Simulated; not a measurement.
The system is TaC.

```
Ta C
1.0
     0.00000    2.22300    2.22300
     2.22300    0.00000    2.22300
     2.22300    2.22300    0.00000
Ta C
1 1
Cartesian
  0.0000 0.0000 0.0000
  2.2230 2.2230 2.2230
```

Base run:

```yaml
Program: an electronic-structure code
Functional: PBEsol
Potentials_or_basis: all-electron LAPW, scalar-relativistic
Cutoff: 330 eV (chosen from the basis error)
Basis_error_allowed: 0.001 eV/atom
k_mesh: 10 × 10 × 10
Occupations: fermi-dirac, width 0.05 eV
Spin: no spin polarisation
Hubbard_terms: Ta d U = 4 eV
```

Its results: band gap on the k mesh none (metal or under the smearing width); pressure 1.5 GPa.

Problem. The run is repeated on the same cell with these changes: hubbard terms from Ta d U = 4 eV to Ta d U = 2 eV. What comes out?

Solution. Band gap on the k mesh none (metal or under the smearing width); pressure -0.2 GPa.

Caveats: U is the effective U less J, on atomic orbitals that reach past the spheres; U without spin polarisation on a metal has little footing; the U is typed as a test and isn't derived for this compound.

Of two timed runs behind this (inputs of 2 atoms), the shorter needed 11 s of wall time and the longer 12 s, on one thread of Intel Xeon Platinum 8488C (Sapphire Rapids). The hosts were shared, and the program was a development build.
